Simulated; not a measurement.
Crystal: NaGa4.

```
CELL_PARAMETERS angstrom
-2.11150 2.11150 5.59500
2.11150 -2.11150 5.59500
2.11150 2.11150 -5.59500
ATOMIC_POSITIONS crystal
Ga 0.25000 0.75000 0.50000
Ga 0.75000 0.25000 0.50000
Ga 0.61900 0.61900 0.00000
Ga 0.38100 0.38100 0.00000
Na 0.00000 0.00000 0.00000
```

| Quantity | Value |
| --- | --- |
| Program | unnamed code |
| Task | single point |
| Functional | PBE |
| Potentials or basis | built-in PAW |
| Cutoff | 420 eV (not typed: the program's choice for these potentials) |
| k mesh | 9 × 9 × 9 |
| Occupations | fermi-dirac, width 0.05 eV |
| Spin | no spin polarisation |

On this cell: pressure 2.8 GPa; largest force 1.206 eV/Å; band gap on the k mesh none (metal or under the smearing width).

The same run follows on a disturbed copy (atoms moved at random, drawn with an rms of 0.05 Å):

```
Ga Na
1.0
    -2.11150    2.11150    5.59500
     2.11150   -2.11150    5.59500
     2.11150    2.11150   -5.59500
Ga Na
4 1
Direct
  0.25601 0.75368 0.51016
  0.74816 0.24799 0.49891
  0.62276 0.61675 0.00334
  0.37721 0.36989 0.98310
  0.00623 0.01554 0.02050
```

Problem. What does the disturbed cell give?

Solution. The energy (extrapolated to zero smearing) moves by -1.6 meV/atom; pressure 2.7 GPa; largest force 1.134 eV/Å; band gap on the k mesh none (metal or under the smearing width).

Forces on the atoms (eV/Å):
```
Ga  -0.289 -0.041 -0.003
Ga   0.039 -0.044  0.071
Ga   0.035  0.035 -1.133
Ga   0.329  0.081  1.077
Na  -0.114 -0.031 -0.011
```

Stress tensor (GPa, compression positive):
```
 2.99  0.01  0.38
 0.01  2.76 -0.12
 0.38 -0.12  2.31
```

Caveats: forces of over 1 eV/Å show positions far from the minimum, so gaps and moduli don't describe the material at rest (some runs).

Timing: of two timed runs behind this (PBE single point; inputs of 5 atoms), the shorter needed 12 s of wall time and the longer 77 s, on 2 threads of Arm Neoverse V1. Launch command: `dft run input.yaml --threads 2 --pin off --max-ram 5120MiB --backend cpu --events-out ev --progress --plain --runs-dir out`. The hosts were shared, so the times are rough. The program was a development build.
